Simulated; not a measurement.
# Bi2Se3 (Paraguanajuatite) (R-3m): further runs

Aim: see how the results for Bi2Se3 (Paraguanajuatite) move with the level of theory and the settings. Levels: exchange-only PBE, r2SCAN+D3(BJ). Tasks: relaxation of cell and atoms.

Everything below comes from runs of the program. Logs are shortened: lines on timing, memory, paths and dates and some standing lists are left out, and cuts for length are marked.

### 1 Starting point

It takes space group R-3m (No. 166, trigonal). The conventional cell has a = 4.143 Å, b = 4.143 Å, c = 28.636 Å, α = 90.00°, β = 90.00°, γ = 120.00°. Around Bi (site symmetry 3m) lie 6 Se at 2.85 to 3.07 Å. Around Se (site symmetry 3m) lie 3 Bi at 2.85 Å. Se (site symmetry -3m) has 6 Bi at 3.07 Å as nearest neighbours.

### 2 Relaxation of cell and atoms, exchange-only PBE

Input file input.yaml:

```yaml
crystal:
  lattice:
    - [2.0715, 1.1959810826, 9.5453333333]
    - [-2.0715, 1.1959810826, 9.5453333333]
    - [0.0, -2.3919621653, 9.5453333333]
  atoms:
    - { symbol: Bi, position: [0.5992, 0.5992, 0.5992] }
    - { symbol: Bi, position: [0.4008, 0.4008, 0.4008] }
    - { symbol: Se, position: [0.7883, 0.7883, 0.7883] }
    - { symbol: Se, position: [0.2117, 0.2117, 0.2117] }
    - { symbol: Se, position: [0.0, 0.0, 0.0] }
hamiltonian:
  xc: { exchange: pbe, correlation: none }
  pseudopotentials: { kind: paw }
kpoints:
  mp_grid: { grid: [8, 8, 8] }
scf:
  occupations: { method: fermi_dirac, width: 0.05 }
output:
  forces: true
  stress: true
relax:
  f_tol: 0.01
  max_steps: 40
  cell: { stress_tol: 0.05 }
```

Potentials or basis: built-in PAW.

Run with:

```console
$ dft run input.yaml --threads 2 --pin off --max-ram 5120MiB --backend cpu --events-out ev --progress --plain --runs-dir out
```

Log:

```text
Warning: RAYON_NUM_THREADS=2 ignored (pool sized by the plan → 2); use --threads N
basis.fft_grid_basis auto: the FFT boxes are laid along the combinations [[1, 0, -1], [0, 1, -1], [0, 0, 1]] of the cell's own vectors, 4.143, 4.143 and 9.840 Å long. The dense box has 30×30×72 points. Along the cell's own vectors, as sized, it would have 72×72×72, 5.76 times as many. Of the 12 symmetry operations that the crystal satisfies within crystal.symmetry.tolerance (time reversal apart; of a slab, those that keep its plane) the dense box along the cell's own vectors carries 12, and the one as laid loses 8 of those. basis.fft_grid_basis: typed keeps the cell's own vectors: state it where this run's energies or levels are differenced outside the engine with another run's, or held beside a run that keeps those vectors.
Engine: dft, aarch64-unknown-linux-gnu
Pseudopotentials: kind: paw
Pseudopotential: Bi, paw, valence charge 15, recommended cutoff 420 eV (normal), Bi.paw
Pseudopotential: Se, paw, valence charge 16, recommended cutoff 420 eV (normal), Se.paw
Functional definition: unnamed
  exchange = pbe_x
  correlation = 0
Crystal: 5 atoms, lattice volume = 141.890 Å³
Basis set: ecut = 420 eV, 2743 PW (Γ), FFT grids on a1−a3, a2−a3, a3, exchange–correlation on 60×60×144 points (8 copies of the dense FFT grid, shifted against one another)
Bands: 47, of which v1, the nominal top of the filled ones, is band 39 counted from 1 (38 counted from 0)
Symmetry: 12 space group operations
Space group: R-3m (ITA 166), of the structure as read, at distance tolerance 5.2e-5 Å
k-points: 65 of 512
Non-local potential: Bi, projectors of the file, l = 0: 2, l = 1: 2, l = 2: 2, l = 3: 2
Non-local potential: Se, projectors of the file, l = 0: 2, l = 1: 2, l = 2: 3, l = 3: 1
PAW form: soft (Blöchl's): semilocal exchange-correlation on the pseudo side does not see the compensation charge
PAW frozen core: Bi, regenerated for the run's functional, and the local potential with it (the file was generated under x = pbe(κ = 0.804, μ = 0.2195149727645171), c = pbe(β = 0.06672455060314922))
PAW frozen core: Se, regenerated for the run's functional, and the local potential with it (the file was generated under x = pbe(κ = 0.804, μ = 0.2195149727645171), c = pbe(β = 0.06672455060314922))
PAW one-centre angular grid: Bi, 590 points (default); XC on 64 Gauss nodes
PAW one-centre angular grid: Se, 590 points (default); XC on 64 Gauss nodes
Initial density: superposition of atomic densities (neutral atoms: chi_scale 0, normalization atom), corrected by the library's trained network
Initial wavefunctions: pseudopotential atomic-orbital guess
Functional: x = pbe(κ = 0.804, μ = 0.2195149727645171), c = none
SCF iter   1: F=—  HF=-40786.853376 eV  |F-HF|=—  |Δ(HF+E_count)|=         —  Δρ=5.86e-3  dr2=7.22e-2  ethr=1.77e-3  ⟨swp⟩=8.4  Hψ=13005  notcnv=0  defer=7
preconditioner: auto → Resta (q_TF=auto, 2.469 Å⁻¹)  ε∞=4.1  [insulator: Δε(μ)=0.346 eV  Ē_g=9.441 eV  σ=0.050 eV  W_gap=0.94  n_scr=36 (ndim 8)  ℏωp=16.5 eV  f_vac=0.033  D(μ)=0.01/eV (n_scr^D=0)  ε∞_Penn≈4.1]
SCF iter   2: F=—  HF=-40786.832573 eV  |F-HF|=—  |Δ(HF+E_count)|=   2.08e-2  Δρ=2.37e-3  dr2=1.01e-2  ethr=9.25e-5  ⟨swp⟩=3.0  Hψ=6466  notcnv=0  defer=94
SCF iter   3: F=—  HF=-40786.831435 eV  |F-HF|=—  |Δ(HF+E_count)|=   1.14e-3  Δρ=1.02e-3  dr2=4.13e-3  ethr=1.29e-5  ⟨swp⟩=2.5  Hψ=5659  notcnv=0  defer=94
SCF iter   4: F=—  HF=-40786.831294 eV  |F-HF|=—  |Δ(HF+E_count)|=   1.41e-4  Δρ=4.61e-4  dr2=4.52e-4  ethr=5.30e-6  ⟨swp⟩=1.7  Hψ=3123  notcnv=0  defer=94
SCF iter   5: F=—  HF=-40786.831545 eV  |F-HF|=—  |Δ(HF+E_count)|=   2.51e-4  Δρ=9.80e-5  dr2=2.05e-5  ethr=5.79e-7  ⟨swp⟩=2.2  Hψ=4840  notcnv=0  defer=94
SCF iter   6: F=—  HF=-40786.831557 eV  |F-HF|=—  |Δ(HF+E_count)|=   1.22e-5  Δρ=4.22e-5  dr2=2.55e-6  ethr=2.63e-8  ⟨swp⟩=2.0  Hψ=5496  notcnv=0  defer=94
SCF iter   7: F=—  HF=-40786.831562 eV  |F-HF|=—  |Δ(HF+E_count)|=   4.75e-6  Δρ=1.18e-5  dr2=2.13e-7  ethr=3.27e-9  ⟨swp⟩=2.0  Hψ=4850  notcnv=0  defer=94
[... 186 lines left out ...]
SCF 14 converged in 10 iterations: F = -40788.061794 eV  dr2 = 4.39e-11
relax step  14: F+E_penalty+E_count = -40788.06179393 eV  Δ(F+E_penalty+E_count) = -3.033e-3 eV  max|allowed force component| = 2.279e-3 eV/Å  Δτ_max = 0.0000 Å  P = +0.010 GPa  Ω = 211.571 Å³  stress off target by 4.21e-2 GPa  SCF on the basis re-selected at this cell (its energy is not comparable with the rows above)  (10 SCF iters)
basis re-selected at this cell: Δ(F+E_penalty+E_count) = -3.033e-3 eV, ΔP = +0.010 GPa vs the last step (what re-selecting the basis moved, of the pressure what is left beyond the Pulay correction that the steps carried, after the strain that the cell walked since its last selection, with what the two solves' SCF thresholds leave and, on support functions, any second-order correction that the steps lacked; it is no measure of the basis error at this ecutwfc). The dense FFT grid was sized anew with the basis: this SCF ran on 30×30×90 points, the steps before it on 30×30×80, so part of this shift can come from that change (see relax.cell in the input reference). This SCF's stress stands 4.21e-2 GPa from its target on what of the cell is left free (relax.cell.stress_tol is 5.00e-2 GPa) and its largest allowed force component is 2.28e-3 eV/Å (relax.f_tol is 1.00e-2 eV/Å): within both
SCF converged after 10 iterations
Free energy (F): -40788.061794 eV
Harris-Foulkes:  -40788.061794 eV  (|F-HF|=2.62e-10)
Internal energy: -40788.061736 eV  (E = F + TS)
E sigma→0 (E₀):  -40788.061765 eV
Entropy (-TS):   -0.000058 eV (-0.012 meV/atom)
Fermi energy:    5.316089 eV
--- Per-component energies (eV) ---
  E_band       = -1581.105289
  E_kinetic    = 948.121213
  E_local      = -14898.511215  (includes V_loc(G=0)·N_el)
  E_nonlocal   = -694.235783
  E_hartree    = 6716.655951
  E_xc         = -556.929287
  E_vxc        = -520.875356  (∫ρ·V_xc dr)
  E_paw        = -26702.981745  (= ΣΔE_a)
  E_vpaw       = 151.087132  (= ΣTr[D̂ρ^β])
  E_aug_tail   = -0.002831  (compensation charges beyond the density's cutoff)
  E_ewald      = -5601.629501
  E_core_change = 1.451461  (= ΣΔE_core)
  E_smearing   = -0.000058  (= −TS)
  E_closure    = 0.000000  (closes the sum)
  Σ components = -40788.061794   (vs F -40788.061794, Δ=0.00e0)
--- Forces (eV/Å), atoms counted from 1 ---
  atom   1  Bi    -0.00000000    -0.00000000     0.00056537
  atom   2  Bi     0.00000000     0.00000000    -0.00056537
  atom   3  Se    -0.00000000    -0.00000000     0.00227858
  atom   4  Se     0.00000000     0.00000000    -0.00227858
  atom   5  Se    -0.00000000     0.00000000     0.00000000
  max |Σ_I F_I| component: 4.34e-19 eV/Å
--- Stress (GPa, compression-positive) ---
       -0.005319       0.000000      -0.000000
        0.000000      -0.005319      -0.000000
       -0.000000      -0.000000       0.042103
  P = ⅓ Tr σ = 0.0105 GPa (0.105 kbar)
--- Relaxed structure (12 steps of the walk, 12 accepted, 2 SCFs on fresh bases) ---
  F+E_penalty+E_count = -40788.06179393 eV   max|allowed force component| = 2.279e-3 eV/Å   (the final SCF, on the basis selected at the relaxed cell)
  cell:  # Å, volume = 211.5708 Å³
    - [2.2240314888209642, 1.2840451787354275, 12.347618967511044]
    - [-2.2240314888209642, 1.2840451787354275, 12.347618967511044]
    - [-5.608360221451351e-33, -2.568090357535534, 12.347618967504317]
  atoms:
    - { symbol: Bi, position: [0.6106818559571218, 0.6106818559571218, 0.6106818559571219] }
    - { symbol: Bi, position: [0.38931814404287834, 0.38931814404287834, 0.38931814404287834] }
    - { symbol: Se, position: [0.7649808297050018, 0.7649808297050018, 0.7649808297050018] }
    - { symbol: Se, position: [0.23501917029499841, 0.23501917029499841, 0.2350191702949985] }
    - { symbol: Se, position: [-8.602134850946312e-19, -8.602134850946311e-19, -8.602134850722967e-19] }
```

It took 3.4 min on 2 threads of Arm Neoverse V1, shared host; peak memory 0.8 GiB.

Results:

```
Free energy                            : -40788.0618 eV
Relaxed volume                         : 42.31 Å³/atom
Relaxed cell                           : a = 12.612 Å, b = 12.612 Å, c = 12.612 Å, α = 20.31°, β = 20.31°, γ = 20.31°
Space group after relaxing (to 0.05 Å) : R-3m (No. 166)
Energy gained by relaxing              : 246.0 meV/atom
Ionic steps                            : 14
Pressure after relaxing                : 0.0 GPa
Band gap on the k mesh                 : 0.73 eV
```

Forces on the atoms (eV/Å):
```
Bi   0.000  0.000  0.001
Bi   0.000  0.000 -0.001
Se   0.000  0.000  0.002
Se   0.000  0.000 -0.002
Se   0.000  0.000  0.000
```

Step by step:
```tsv
step	energy change (eV)	largest force (eV/Å)	volume (Å³)
1	0.0000	0.6201	141.89
2	-0.8807	0.4671	163.21
3	-1.0683	0.0500	175.84
4	-1.1340	0.0369	181.43
5	-1.1727	0.1383	188.45
6	-1.1781	0.0492	190.43
7	-1.1785	0.0019	190.95
8	-1.2030	0.0029	190.95
9	-1.2187	0.0062	197.98
10	-1.2256	0.0048	204.19
11	-1.2272	0.0088	209.21
12	-1.2273	0.0021	210.43
13	-1.2272	0.0025	211.57
14	-1.2302	0.0023	211.57
```

Final structure:
```xyz
5
Lattice="2.2240 1.2840 12.3476 -2.2240 1.2840 12.3476 0.0000 -2.5681 12.3476" Properties=species:S:1:pos:R:3 pbc="T T T"
Bi    0.0000    0.0000   22.6214
Bi    0.0000    0.0000   14.4215
Se    0.0000    0.0000   28.3371
Se    0.0000    0.0000    8.7058
Se    0.0000    0.0000    0.0000
```

Caveat: the volume moved by over 15 %; the plane-wave basis is chosen anew once the cell has moved, so the energies of steps on either side of that aren't comparable; spin-orbit coupling is left out, which as a rule narrows the gap of such compounds by several tenths of an eV; the volume moved by +49 % from the deposited cell, more than functionals usually miss; the PAW data sets come from PBE, with cores solved anew for the run's functional, which leaves a small shift of forces and pressure. Zero-point motion and thermal expansion aren't in these numbers.

[end of part 1 of 2]
